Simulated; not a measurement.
A run of the program is set up as follows.

input.yaml

```yaml
crystal:
  lattice:
    - [0.0, 2.535, 2.535]
    - [2.535, 0.0, 2.535]
    - [2.535, 2.535, 0.0]
  atoms:
    - { symbol: Se, position: [0.75, 0.75, 0.75] }
    - { symbol: Be, position: [0.0, 0.0, 0.0] }
hamiltonian:
  xc: rpbe
  pseudopotentials: { kind: paw }
  dispersion: d3bj
kpoints:
  mp_grid: { grid: [9, 9, 9] }
scf:
  occupations: { method: fermi_dirac, width: 0.05 }
output:
  forces: true
  stress: true
  eigenvalues: true
relax:
  f_tol: 0.01
  max_steps: 40
  cell: { stress_tol: 0.05 }
```

Potentials or basis: built-in PAW.

Run with:

```console
$ dft run input.yaml --threads 2 --pin off --max-ram 5632MiB --backend cpu --events-out ev --progress --plain --runs-dir out
```

(1) What does it give for the band gap on the k mesh?

(2) Predict the relaxed cell.

(3) What does it give for the relaxed volume?

(4) What does it give for the space group after relaxing (to 0.05 Å)?

Answers

(1) 2.51 eV, indirect (least direct gap 5.02 eV).

(2) a = 3.489 Å, b = 3.489 Å, c = 3.489 Å, α = 60.00°, β = 60.00°, γ = 60.00°.

(3) 15.02 Å³/atom.

(4) F-43m (No. 216).

Caveat: odd divisions of the mesh miss points on the zone boundary, where band edges often lie, so the gap on the mesh can be too wide; the plane-wave basis is chosen anew once the cell has moved, so the energies of steps on either side of that aren't comparable; the PAW data sets come from PBE, with cores solved anew for the run's functional, which leaves a small shift of forces and pressure.

Run time: the RPBE+D3(BJ) cell relaxation behind this (2 atoms in its input) took 9.3 s on 2 threads of Intel Xeon at 2.5 GHz (Skylake/Cascade Lake), with a peak memory of 0.34 GiB. The host was shared, so the time is rough. The program was a development build.
